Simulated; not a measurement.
**The polar optical mode of TlI at 5 GPa, worked through**

Level of theory: DFT PBE+D3(BJ), scalar-relativistic, plane waves, PAW. Settings: 420 eV plane-wave cutoff, Γ-centred 8×8×8 mesh, fixed occupations. No spin polarisation. Phonons by linear response, acoustic sum rule imposed.

The cell, relaxed at 5 GPa:
```cif
data_structure
_symmetry_space_group_name_H-M 'Pm-3m'
_symmetry_Int_Tables_number 221
_cell_length_a 3.9707
_cell_length_b 3.9707
_cell_length_c 3.9707
_cell_angle_alpha 90.000
_cell_angle_beta 90.000
_cell_angle_gamma 90.000
_cell_volume 62.60
loop_
_atom_site_label
_atom_site_type_symbol
_atom_site_symmetry_multiplicity
_atom_site_Wyckoff_symbol
_atom_site_fract_x
_atom_site_fract_y
_atom_site_fract_z
_atom_site_occupancy
Tl1 Tl 1 a 0.00000 0.00000 0.00000 1
I1 I 1 b 0.50000 0.50000 0.50000 1
```

Spin–orbit coupling is left out, which matters for heavy elements. Other phases may be more stable at this pressure. The run warned that the force constants aren't converged on this k mesh, so the frequencies and all that is formed from them are rough. The bands were filled as in an insulator; under compression the gap may have closed between mesh points.

Linear response gives ν_TO = 65.4 cm⁻¹, Born charges ±2.414 e (positive on Tl) and ε∞ = 8.740. The primitive cell holds 62.604 Å³, and the masses are 204.380 and 126.904 amu.

Problem. Find ν_LO and the static dielectric constant.

Solution. The long-wave field adds a restoring force: ω_LO² − ω_TO² = Z*²e²/(ε_vac ε∞ μV). In these units ν_LO² − ν_TO² = 4.92064×10⁷ Z*²/(μ V ε∞) cm⁻², with μ = m₁m₂/(m₁ + m₂) = 78.291 amu: 6694 cm⁻². So ν_LO = √(65.4² + 6694) = 104.8 cm⁻¹, and the run gives 104.8. Lyddane–Sachs–Teller then gives ε0 = ε∞ (ν_LO/ν_TO)² = 22.40, against 22.40 in the run (it forms both from the same three quantities, so the match checks the arithmetic only). Between ν_TO and ν_LO the dielectric function is negative and an undamped crystal reflects fully: a reststrahlen band from 95.4 to 152.8 μm.

Problem. What do the Clausius–Mossotti polarisability and the Szigeti charge come to?

Solution. With the Lorentz local field, α = (3V/4π)(ε∞ − 1)/(ε∞ + 2) = 10.77 Å³ for the pair, and e_S = 3Z*/(ε∞ + 2) = 0.67 e. The Born charge includes the electrons' response to the dipole's own local field, and e_S takes that enhancement out. The Lorentz field assumes point-like polarisable ions, a poor picture once ε∞ is this large, since the electron clouds then overlap or are shared, so both numbers are formal here.

Problem. How strongly does a slow electron couple to the LO mode?

Solution. For one isotropic parabolic band, Fröhlich's constant is α_F = (1/ε∞ − 1/ε0) √(m* Ry/ħω_LO), with Ry = 13.606 eV, ħω_LO = 13.0 meV and m* in free-electron masses: α_F = 0.0698 × 32.36 × √m* = 2.26 √m*. The band mass isn't part of this run; for m* = 0.1, 0.3 and 1 it gives 0.71, 1.24, 2.26. In weak coupling the polaron lies α_F ħω_LO below the band edge (16 meV at m* = 0.3) with a mass m*(1 + α_F/6); past α_F of about 5 or 6 that expansion fails. A semilocal functional's ε∞ tends to be too large, which taken alone lowers α_F.

Time and hardware: the PBE+D3(BJ) phonon run behind this took 1.9 min of wall time on one thread (processor not recorded). Command: `dft run input.yaml --threads 1 --pin off --max-ram 1228MiB --backend cpu --events-out ev --progress --plain --runs-dir out`. The program was a development build.
